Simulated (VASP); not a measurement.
Ge3Pd in VASP: convergence with ENCUT

Input of the first run (ENCUT 200 eV); the others differ in this setting and in those tied to it:

INCAR

```
SYSTEM = Ge3Pd
PREC = Accurate
ENCUT = 200
EDIFF = 1E-6
ISMEAR = 0
SIGMA = 0.02
LREAL = .False.
LASPH = .True.
NELM = 60
ALGO = Fast
ISIF = 2
LWAVE = .False.
LCHARG = .False.
GGA = PE
```

Contents of KPOINTS:

```
Automatic mesh
0
Gamma
  5 5 5
  0 0 0
```

POSCAR

```
Ge3Pd
1.0
    4.1420230000      0.0000000000      0.0000000000
    0.0000000000      4.1420230000      0.0000000000
    0.0000000000      0.0000000000      4.1420230000
Pd Ge
1 3
Direct
   -0.0020900000      0.0018040000     -0.0000300000
    0.4997980000      0.5007090000     -0.0000360000
    0.5021540000     -0.0015710000      0.4996500000
    0.0013970000      0.4995600000      0.5050260000
```

Potentials or basis: VASP PAW PBE potentials, release 64 (Pd, Ge_d).

Run with:

```sh
$ cat potpaw_PBE.64/Pd/POTCAR potpaw_PBE.64/Ge_d/POTCAR > POTCAR
$ mpirun -np 1 vasp_std > vasp.out
```

The cell isn't the ideal one: atoms moved at random, drawn with an rms of 0.02 Å.

The cell comes from a database or a generator and needn't be the stable form of this composition.

Hardware: 1 thread of Intel(R) Xeon(R) Platinum 8259CL CPU @ 2.50GHz (Skylake/Cascade Lake) (shared host).

Task: The values tried are 200 eV, 250 eV, 300 eV, 350 eV, 400 eV, 450 eV, 500 eV, 600 eV, 800 eV, loosest first. From which on does the largest force stay within 0.005 eV/Å of the tightest run that finished?

Result: From 250 eV on.

| ENCUT | energy less the tightest run, at zero smearing (meV/atom) | largest force (eV/Å) | SCF cycles | CPU time (s) | peak memory (GiB) |
| --- | --- | --- | --- | --- | --- |
| 200 eV | 1296.96 | 0.015 | 14 | 29 | 0.14 |
| 250 eV | 65.00 | 0.040 | 14 | 34 | 0.16 |
| 300 eV | -0.25 | 0.037 | 14 | 36 | 0.17 |
| 350 eV | -0.79 | 0.036 | 14 | 70 | 0.19 |
| 400 eV | 0.28 | 0.036 | 14 | 72 | 0.21 |
| 450 eV | 0.35 | 0.036 | 14 | 96 | 0.23 |
| 500 eV | 0.06 | 0.036 | 14 | 100 | 0.24 |
| 600 eV | -0.03 | 0.036 | 14 | 130 | 0.3 |
| 800 eV | 0.00 | 0.036 | 14 | 200 | 0.4 |

Against the tightest run, the energy stays within 1 meV/atom from 300 eV on. The tightest run that finished is the yardstick and may itself not be fully converged.
